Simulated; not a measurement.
A run of the program is set up as follows.

File input.yaml:

```yaml
crystal:
  lattice:
    - [1.593572, -2.3604228448, 0.0]
    - [1.593572, 2.3604228448, 0.0]
    - [0.0, 0.0, 4.2507215034]
  atoms:
    - { symbol: Mo, position: [0.0, 0.0, 0.0] }
    - { symbol: Ti, position: [0.5, 0.5, 0.5] }
hamiltonian:
  xc:
    exchange: hjs_pbesol
    correlation: pbesol
    exx: { coeff: 0.25, omega: 0.207 }
  pseudopotentials: { kind: paw }
kpoints:
  mp_grid: { grid: [5, 5, 3] }
scf:
  occupations: { method: fermi_dirac, width: 0.05 }
output:
  forces: true
  stress: true
  eigenvalues: true
  write_density: true
  write_potential: true
  elf: true
  volumetric_format: npy
relax:
  f_tol: 0.01
  max_steps: 40
  cell: { stress_tol: 0.05 }
```

Potentials or basis: built-in PAW.

Run with:

```bash
$ dft run input.yaml --threads 2 --pin off --max-ram 5632MiB --backend cpu --events-out ev --progress --plain --runs-dir out
```

Q: What does it give for the relaxed cell?

A: a = 2.809 Å, b = 2.809 Å, c = 4.097 Å, α = 90.00°, β = 90.00°, γ = 110.46°.

Q: What does it give for the relaxed volume?

A: 15.15 Å³/atom.

Q: What does it give for the band gap on the k mesh?

A: None (metal or under the smearing width).

Final structure:
```
CELL_PARAMETERS angstrom
1.60198 -2.30772 0.00000
1.60198 2.30772 0.00000
0.00000 0.00000 4.09690
ATOMIC_POSITIONS crystal
Mo 0.00000 0.00000 0.00000
Ti 0.50000 0.50000 0.50000
```

Caveat: the k mesh is coarse (spacing up to 0.49 Å⁻¹), so the values aren't converged, least of all with exact exchange; the PAW data sets come from PBE, with cores solved anew for the run's functional, which leaves a small shift of forces and pressure.

Timing: the HSEsol cell relaxation behind this (2 atoms in its input) took 77 s of wall time on 2 threads of Arm Neoverse V1, with a peak memory of 0.74 GiB. The host was shared, and the program was a development build.
